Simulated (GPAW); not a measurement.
Runs of GPAW 26.7.0 on HgTe (Coloradoite). The structure is cubic, space group F-43m (No. 216). The conventional cell has a = 6.429 Å, b = 6.429 Å, c = 6.429 Å, α = 90.00°, β = 90.00°, γ = 90.00°. Around Hg (site symmetry -43m) lie 4 Te at 2.78 Å. Te (site symmetry -43m) has 4 Hg at 2.78 Å as nearest neighbours. 

```csv
level,gap on the mesh (eV),pressure (GPa),relaxed volume (Å³/atom)
PBE+D3(op),none,0.0,35.42
PBE+D3(BJ),none,0.0,35.04
PBE+D3,none,0.0,35.04
PBE,none,0.0,36.70
PBE+D3(BJ)+ATM,none,0.0,(a)
PBE+D3M(BJ),none,0.0,32.89
```

Alike in all rows: task relaxation of cell and atoms; potentials or basis GPAW PAW data sets (gpaw-data 1.2.1), pw; no spin polarisation; cell relaxed; k mesh 7 × 7 × 7; cutoff (eV) 600; smearing fermi-dirac 0.05 eV.

Q: Fill in the values left out.

A: (a) 35.19.

Caveats: the real-space grid changes only in steps as the cell moves; pairwise dispersion overbinds metals, which lowers pressure and volume (some runs).

A k mesh can miss the band edges, and the runs leave out spin-orbit coupling on Hg, Te.

A gap of «none» marks a metal or a gap under the smearing width.

Timing: 6 timed runs behind this (inputs of 2 atoms) took 27 to 39 s of wall time each (median 37 s), on one thread of Intel Xeon 6975P-C (Granite Rapids). For example: PBE+D3 cell relaxation, 37 s; PBE+D3(BJ) cell relaxation, 37 s; PBE cell relaxation, 39 s. This isn't a like-for-like benchmark. The hosts were shared with other jobs.
